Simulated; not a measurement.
The system is Li3ClO.

```
CELL_PARAMETERS angstrom
3.90834 0.00000 0.00000
0.00000 3.90834 0.00000
0.00000 0.00000 3.90834
ATOMIC_POSITIONS crystal
Cl 0.00000 0.00000 0.00000
O 0.50000 0.50000 0.50000
Li 0.50000 0.50000 0.00000
Li 0.50000 0.00000 0.50000
Li 0.00000 0.50000 0.50000
```

The cell comes from a database or a generator and needn't be the stable form of this composition.

Base run:

```yaml
Program: an electronic-structure code
Functional: PBEsol
Potentials_or_basis: all-electron LAPW, scalar-relativistic
Cutoff: 265 eV
Density_cutoff: 1059 eV
Basis_error_allowed: 0.002 eV/atom
k_mesh: 7 × 7 × 7
Occupations: fermi-dirac, width 0.05 eV
Spin: no spin polarisation
```

Its results: band gap on the k mesh 4.63 eV, indirect (least direct gap 4.86 eV); pressure -2.7 GPa.

Problem. The run is repeated on the same cell with these changes: functional from PBEsol to LDA. What comes out?

Solution. Band gap on the k mesh 4.60 eV, indirect (least direct gap 4.77 eV); pressure -5.4 GPa.

LDA binds more tightly than PBEsol, so the same cell stands under less pressure.

Not every run made on this cell is shown here.

Wall times with 5 atoms in the input: LDA band structure, 2.1 s; PBEsol band structure, 2.2 s. They ran on 4 threads of Intel Xeon 6975P-C (Granite Rapids). The times give a sense of scale, and aren't a controlled comparison. The hosts were shared with other jobs. The program was a development build.
